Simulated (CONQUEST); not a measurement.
Crystal: MoP.

```xyz
4
Lattice="3.1910 0.0000 0.0000 0.0000 3.2230 0.0000 0.0000 0.0000 5.5824" Properties=species:S:1:pos:R:3 pbc="T T T"
Mo    0.0000    0.0000    0.0000
Mo    0.0000    1.6115    2.7912
P     1.5955    0.0000    1.8608
P     1.5955    1.6115    4.6520
```

Program: CONQUEST 1.3. Alike in all runs: task single point; level PBE; no spin polarisation; cell as given; k mesh 8 × 8 × 5; smearing fermi-dirac 0.05 eV. Hardware: 1 thread of Intel(R) Xeon(R) Platinum 8488C (Sapphire Rapids) (shared host).

Problem. Order these runs on this cell by their wall time, lowest first.
A. potentials or basis PseudoDojo NC PBE, SZ, grid cutoff 120 Ha
B. potentials or basis PseudoDojo NC PBE, SZP, grid cutoff 120 Ha
C. potentials or basis PseudoDojo NC PBE, DZP, grid cutoff 120 Ha

Solution. A (24 s), B (50 s), C (100 s).

Caveats: the atomic basis is small (some runs).
